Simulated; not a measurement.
**HgPd (Potarite): relaxation of cell and atoms with PBEsol**

HgPd (Potarite):

```xyz
2
Lattice="3.0260 0.0000 0.0000 0.0000 3.0260 0.0000 0.0000 0.0000 3.7020" Properties=species:S:1:pos:R:3 pbc="T T T"
Hg    0.0000    0.0000    0.0000
Pd    1.5130    1.5130    1.8510
```

```json
{
 "Program": "unnamed code",
 "Task": "relaxation of cell and atoms",
 "Functional": "PBEsol",
 "Potentials or basis": "built-in PAW",
 "Cutoff": "420 eV (not typed: the program's choice for these potentials)",
 "k mesh": "9 × 9 × 7",
 "Occupations": "fermi-dirac, width 0.05 eV",
 "Spin": "no spin polarisation",
 "Target pressure": "20 GPa",
 "Target pressure (GPa)": "20"
}
```

| Quantity | Value |
| --- | --- |
| Relaxed volume | 15.31 Å³/atom |
| Relaxed cell | a = 2.903 Å, b = 2.903 Å, c = 3.633 Å, α = 90.00°, β = 90.00°, γ = 90.00° |
| Space group after relaxing (to 0.05 Å) | P4/mmm (No. 123) |
| Energy change on relaxing (the enthalpy is what falls) | +91.0 meV/atom |
| Ionic steps | 9 |
| Pressure after relaxing | 20.0 GPa |
| Band gap on the k mesh | none (metal or under the smearing width) |

The path:
| step | energy change (eV) | largest force (eV/Å) | volume (Å³) |
| --- | --- | --- | --- |
| 1 | 0.0000 | 0.0000 | 33.90 |
| 2 | 0.3858 | 0.0000 | 29.35 |
| 3 | 0.1493 | 0.0000 | 30.89 |
| 4 | 0.1801 | 0.0000 | 30.63 |
| 5 | 0.1824 | 0.0000 | 30.61 |
| 6 | 0.1812 | 0.0000 | 30.62 |
| 7 | 0.1826 | 0.0000 | 30.62 |
| 8 | 0.1820 | 0.0000 | 30.62 |
| 9 | 0.1820 | 0.0000 | 30.62 |

Final structure:
```
Hg Pd
1.0
     2.90313    0.00000    0.00000
     0.00000    2.90313    0.00000
     0.00000    0.00000    3.63343
Hg Pd
1 1
Direct
  0.00000 0.00000 0.00000
  0.50000 0.50000 0.50000
```

Levels at points of the mesh, in eV from the Fermi level:
```csv
k point,band 15,band 16,band 17,band 18,band 19,band 20,band 21,band 22,band 23
"(0.00, 0.00, 0.00)",-3.93,-3.08,-1.63,-1.63,-1.49,2.18,8.60,8.60,9.09
```

Wall time 9 s on 2 threads of Intel(R) Xeon(R) Platinum 8488C (Sapphire Rapids), on a shared host, peak memory 0.42 GiB.

Caveat: the plane-wave basis is chosen anew once the cell has moved, so the energies of steps on either side of that aren't comparable; the PAW data sets come from PBE, with cores solved anew for the run's functional, which leaves a small shift of forces and pressure. Spin-orbit coupling is left out, which matters for the levels of Hg.
